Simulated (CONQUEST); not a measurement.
Crystal: TePd.

```
Te Pd
1.0
     4.15210    0.00000    0.00000
     0.00000    5.67190    0.00000
     0.00000    0.00000    7.19165
Te Pd
4 4
Direct
  0.00000 0.75000 0.33333
  0.50000 0.75000 0.83333
  0.00000 0.25000 0.66667
  0.50000 0.25000 0.16667
  0.00000 0.50000 0.00000
  0.50000 0.50000 0.50000
  0.00000 0.00000 0.00000
  0.50000 0.00000 0.50000
```

Base run:

* Program: CONQUEST 1.3
* Functional: PBE
* Potentials or basis: PseudoDojo NC PBE, SZP, grid cutoff 120 Ha
* k mesh: 5 × 4 × 3
* Occupations: fermi-dirac, width 0.05 eV
* Spin: no spin polarisation

Its results: band gap on the k mesh none (metal or under the smearing width); pressure 9.6 GPa; largest force 0.019 eV/Å.

Task: The run is repeated on the same cell with these changes: potentials or basis from PseudoDojo NC PBE, SZP, grid cutoff 120 Ha to PseudoDojo NC PBE, DZP, grid cutoff 120 Ha. What comes out?

Result: Band gap on the k mesh none (metal or under the smearing width); pressure 7.1 GPa; largest force 0.027 eV/Å.

Caveats: the basis of atomic orbitals isn't converged, which shifts pressures, moduli and gaps; the atomic basis is small (some runs); the box holds several primitive cells, so bands are folded and the points are those of the box's own zone (some runs).

Run times: of two timed runs behind this (PBE single point), the shorter took 51 s of wall time and the longer 82 s, on one thread of Intel Xeon Platinum 8488C (Sapphire Rapids). Launch command: `OMP_NUM_THREADS=1 Conquest`. The hosts were shared with other jobs.
